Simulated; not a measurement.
**TiAu: the effect of functional**

Crystal: TiAu.

```xyz
2
Lattice="3.1876 0.0000 0.0000 0.0000 3.1876 0.0000 0.0000 0.0000 3.1876" Properties=species:S:1:pos:R:3 pbc="T T T"
Au    0.0000    0.0000    0.0000
Ti    1.5938    1.5938    1.5938
```

Measurements of this composition are mostly on another form, of space group No. 51.

The cell isn't the ideal one: volume scaled by 0.94.

Alike in all runs:

```yaml
Program: an electronic-structure code
Task: single point
Potentials_or_basis: all-electron LAPW, scalar-relativistic
Basis_error_allowed: 0.001 eV/atom
k_mesh: 8 × 8 × 8
Occupations: fermi-dirac, width 0.05 eV
Spin: no spin polarisation
```

```csv
functional,cutoff,pressure (GPa)
LDA,255 eV (chosen from the basis error),0.1
PBEsol,256 eV (chosen from the basis error),?
r2SCAN,256 eV (chosen from the basis error),8.8
```

What does the run with functional PBEsol give?

Pressure 4.8 GPa.

Time and hardware: 3 timed runs behind this (inputs of 2 atoms) needed 29 to 36 s of wall time each, on one thread of Intel Xeon at 2.5 GHz (Skylake/Cascade Lake). The hosts were shared, so the times are rough. The program was a development build.
